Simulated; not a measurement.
**Relaxing chromium (bcc)**

Computed with DFT, LDA (PW92), plane waves (420 eV) with PAW, scalar-relativistic. The PAW files were generated under PBE, with cores re-solved for the functional.

k-point mesh 11×11×11, Fermi-Dirac smearing 0.05 eV, starting moments 1.50, -1.50 μB. Cell and atoms relax.

Starting structure:

```yaml
crystal:
  lattice:
    - [2.8839, 0.0, 0.0]
    - [0.0, 2.8839, 0.0]
    - [0.0, 0.0, 2.8839]
  atoms:
    - { symbol: Cr, position: [0.0, 0.0, 0.0], spin: 1.5 }
    - { symbol: Cr, position: [0.5, 0.5, 0.5], spin: -1.5 }
hamiltonian:
  xc: lda
  pseudopotentials:
    kind: paw
    paw:
      Cr: "pseudopotentials/Cr.paw"
basis:
  ecutwfc: 420
  fft_grid_basis: typed
kpoints:
  mp_grid: { grid: [11, 11, 11], shift: [0, 0, 0] }
magnetization:
  spin_polarized: true
scf:
  occupations: { method: fermi_dirac, width: 0.05 }
relax:
  max_steps: 60
  f_tol: 0.01
  cell: {}
```

Problem. What cell does the relaxation end in?

Solution. Im-3m with a = 2.789 Å; 10.84 Å³ per atom against 11.99 at the start (-9.6 %).

Problem. How much energy does the relaxation gain?

Solution. 95.7 meV per atom.

Problem. Which magnetic state does it end in?

Solution. non-magnetic.

Run time: the run behind this (2 atoms in its input) needed 25 s of wall time on one thread (processor not recorded). The program was a development build.
